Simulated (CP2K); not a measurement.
Runs of CP2K 2026.2 on HfTe2. Symmetry: P-3m1, No. 164, trigonal system. The conventional cell has a = 3.992 Å, b = 3.992 Å, c = 7.032 Å, α = 90.00°, β = 90.00°, γ = 120.00°. Around Hf (site symmetry -3m) lie 6 Te at 2.89 Å. Around Te (site symmetry 3m) lie 3 Hf at 2.89 Å. The cell is a database's computed one.

| level | U | PLUS_U_METHOD | gap on the mesh (eV) | largest force (eV/Å) |
| --- | --- | --- | --- | --- |
| PBE+U | Hf d U = 4.0 eV | MULLIKEN | 0.36 | 0.38 |
| PBE+U | Hf d U = 6.0 eV | MULLIKEN | 0.63 | 0.46 |
| PBE+U | Hf d U = 2.0 eV | MULLIKEN | 0.09 | (a) |
| PBE+U | Hf d U = 8.0 eV | MULLIKEN | 0.86 | (b) |
| PBE | - | - | none | 0.27 |

Alike in all rows: task single point; potentials or basis GTH_POTENTIALS Hf GTH-PBE-q12, Te GTH-PBE-q6; DZVP-MOLOPT-SR-GTH basis; no spin polarisation; cell as given; k mesh 6 × 6 × 3; smearing fermi-dirac 0.05 eV.

Task: Fill in the values left out.

Result: (a) 0.31; (b) 0.54.

Caveats: the basis of atomic orbitals isn't converged, which shifts pressures, moduli and gaps; this program's U acts on Mulliken populations of all basis functions of the shell, so it isn't the U of plane-wave codes (some runs); energies scatter by some meV and the pressure isn't listed (some runs); spin-orbit coupling is left out, which moves the levels of the heavy elements (some runs); an odd mesh through Γ misses points on the zone boundary, where band edges often lie (some runs).

A k mesh can miss the band edges, and the runs leave out spin-orbit coupling on Hf, Te.

A gap of «none» marks a metal or a gap under the smearing width.

Wall time of the runs with 3 atoms in the input: PBE single point, 21 s; PBE+U single point (4 runs), 24 to 27 s each. They ran on one thread of Intel Xeon 6975P-C (Granite Rapids). Launch command: `OMP_NUM_THREADS=1 cp2k.psmp -i hfte2_scf.inp -o hfte2_scf.out`. This isn't a like-for-like benchmark. The hosts were shared, so the times are rough.
